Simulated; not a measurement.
LuN:

```
Lu N
1.0
     0.00000    2.38300    2.38300
     2.38300    0.00000    2.38300
     2.38300    2.38300    0.00000
Lu N
1 1
Direct
  0.00000 0.00000 0.00000
  0.50000 0.50000 0.50000
```

```yaml
Program: an electronic-structure code
Task: relaxation of cell and atoms
Functional: PBEsol
Potentials_or_basis: built-in PAW
Cutoff: "420 eV (not typed: the program's choice for these potentials)"
k_mesh: 10 × 10 × 10
Occupations: fermi-dirac, width 0.05 eV
Spin: no spin polarisation
```

At the start: volume 13.53 Å³/atom.

Question: Where does the relaxation end?

Answer: It ends after 7 steps and the volume is 12.99 Å³/atom (-4.0 %); space group Fm-3m (No. 225, to 0.05 Å).

The path:
```csv
step,energy change (eV),largest force (eV/Å),volume (Å³)
1,0.0000,0.0000,27.06
2,-0.0167,0.0000,25.30
3,-0.0262,0.0000,26.04
4,-0.0263,0.0000,26.00
5,-0.0241,0.0000,26.00
6,-0.0241,0.0000,25.99
7,-0.0241,0.0000,25.99
```

Final structure:
```xyz
2
Lattice="0.0000 2.3509 2.3509 2.3509 0.0000 2.3509 2.3509 2.3509 0.0000" Properties=species:S:1:pos:R:3 pbc="T T T"
Lu    0.0000    0.0000    0.0000
N     2.3509    2.3509    2.3509
```

Caveat: the plane-wave basis is chosen anew once the cell has moved, so the energies of steps on either side of that aren't comparable; the pressure holds a Pulay correction of +0.4 GPa for the finite cutoff; the PAW data sets come from PBE, with cores solved anew for the run's functional, which leaves a small shift of forces and pressure.

Cost: the PBEsol cell relaxation behind this (2 atoms in its input) took 5.4 s of wall time on 2 threads of Intel Xeon Platinum 8488C (Sapphire Rapids), with a peak memory of 0.39 GiB. Command: `dft run input.yaml --threads 2 --pin off --max-ram 5632MiB --backend cpu --events-out ev --progress --plain --runs-dir out`. The host was shared, so the time is rough. The program was a development build.
